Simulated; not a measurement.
# How much do the gradients of SiC with Cd replacing C depend on the method?

Cell: a supercell of SiC (zinc blende type, F-43m) built from an entry of the Crystallography Open Database (COD), with the ions relaxed around the defect (PBE).

```cif
data_CdSi27C26
_symmetry_space_group_name_H-M 'F-43m'
_symmetry_Int_Tables_number 216
_cell_length_a 13.0740
_cell_length_b 13.0740
_cell_length_c 13.0740
_cell_angle_alpha 90.000
_cell_angle_beta 90.000
_cell_angle_gamma 90.000
loop_
_atom_site_label
_atom_site_type_symbol
_atom_site_symmetry_multiplicity
_atom_site_Wyckoff_symbol
_atom_site_fract_x
_atom_site_fract_y
_atom_site_fract_z
Si1 Si 16 e 0.3979 0.1021 0.3979
Si3 Si 24 g 0.7500 0.0841 0.7500
Si5 Si 48 h 0.7503 0.9164 0.5836
Si14 Si 4 d 0.7500 0.7500 0.7500
Si18 Si 16 e 0.0835 0.5835 0.9165
Cd Cd 4 a 0.5000 0.0000 0.5000
C29 C 48 h 0.6702 0.9979 0.6702
C32 C 16 e 0.8334 0.8334 0.6666
C36 C 16 e 0.1661 0.6661 0.8339
C42 C 24 f 0.0000 0.6668 0.0000
```

One atom of each set is listed; the run and its k-mesh use a cell of 54 atoms with edges of 9.24, 9.24, 9.24 Å.

First run. Computed with an electronic-structure code: DFT, PBE, plane waves and PAW, scalar-relativistic, 420 eV cutoff, Γ-centred 3×3×3 k-points, Fermi–Dirac smearing 0.01 eV, cell charge -2.

```csv
site,V_zz (10²¹ V/m²),η
Si1,-1.94,0.00
Si3,-1.34,0.58
Si5,0.13,0.96
Si18,-0.29,0.00
Cd,0.00,–
C29,0.75,0.90
C32,0.13,0.00
C36,-0.10,0.00
C42,-0.067,0.86
```

Second run. The same atoms and settings, except that the functional is r2SCAN and the cutoff is 500 eV.

Problem. Given the first result, estimate the second.

Solution. 

| site | V_zz | η | change of V_zz |
| --- | --- | --- | --- |
| Si1 | -2.92 | 0.00 | -0.98 |
| Si3 | -1.45 | 0.60 | -0.11 |
| Si5 | 0.17 | 0.16 | +0.04 |
| Si18 | -0.34 | 0.00 | -0.05 |
| Cd | 0.00 | – | 0.00 |
| C29 | -0.83 | 0.95 | – |
| C32 | 0.15 | 0.00 | +0.02 |
| C36 | -0.070 | 0.00 | +0.03 |
| C42 | -0.070 | 0.91 | 0.00 |

The largest change of V_zz along a kept axis is on Si1, from -1.94 to -2.92. Where |V_zz| stays above 0.1 and the axes keep their order, η moves most on Si5, from 0.96 to 0.16. On C29 the largest principal value lies along another axis in the second run, so the two V_zz can't be compared directly. Other sites without a gradient aren't listed.

The run isn't spin-polarised, and a state with spin may lie lower. The defect repeats with the cell of 54 atoms, so it feels its images: sites between two images don't show the values beside a lone defect, and zeros or small values of η there can come from the images' arrangement. The relaxation keeps the site symmetry -43m of the start, so the impurity can't leave its site; a distortion that would localise the partly filled state isn't explored. A uniform background compensates the cell's charge. The defect cell has no gap above 0.1 eV on its mesh, so the values can hang on the smearing and the k-mesh. Without spin–orbit coupling (the program notes it for Cd) the gradients can shift by some per cent, and by up to a factor of two, as the program warns.
For the first run: The cell keeps the host's lattice, where the PBE pressure is 8 GPa (in a charged cell this depends on the convention for the mean potential).

Of two timed runs behind this (inputs of 54 atoms), the shorter needed 2.1 min of wall time and the longer 4.7 min, on one thread of Arm Neoverse V2. Launch command: `dft run input.yaml --threads 1 --pin off --max-ram 3072MiB --backend cpu --events-out ev --progress --plain --runs-dir out`. The machines were shared, and the program was a development build.
